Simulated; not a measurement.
The system is TiRh.

```
Rh Ti
1.0
     3.11520    0.00000    0.00000
     0.00000    3.11520    0.00000
     0.00000    0.00000    3.11520
Rh Ti
1 1
Direct
  0.00000 0.00000 0.00000
  0.50000 0.50000 0.50000
```

The cell comes from a database or a generator and needn't be the stable form of this composition.

Base run:

```yaml
Program: an electronic-structure code
Functional: r2SCAN
Potentials_or_basis: all-electron LAPW, scalar-relativistic
Cutoff: 263 eV
Density_cutoff: 1053 eV
Basis_error_allowed: 0.001 eV/atom
k_mesh: 9 × 9 × 9
Occupations: fermi-dirac, width 0.05 eV
Spin: no spin polarisation
```

Its results: pressure -4.5 GPa.

Task: After a change of settings the same cell gave: pressure -6.0 GPa. Which change was it?
A. occupations from fermi-dirac, width 0.05 eV to methfessel-paxton, width 0.1 eV; dispersion from none to D4
B. functional from r2SCAN to LDA; occupations from fermi-dirac, width 0.05 eV to gaussian, width 0.02 eV
C. functional from r2SCAN to LDA
D. functional from r2SCAN to PBEsol

Result: A.

Caveats: pairwise dispersion overbinds metals, which lowers pressure and volume (some runs).

Not every run made on this cell is shown here.

Run times: 5 timed runs behind this (inputs of 2 atoms) needed 9 to 15 s of wall time each (median 11 s), on one thread of Arm Neoverse V2 or Intel Xeon at 2.7 GHz. Of these: LDA single point, 9 s; r2SCAN band structure, 15 s. The times give a sense of scale, and aren't a controlled comparison. The hosts were shared with other jobs. The program was a development build.
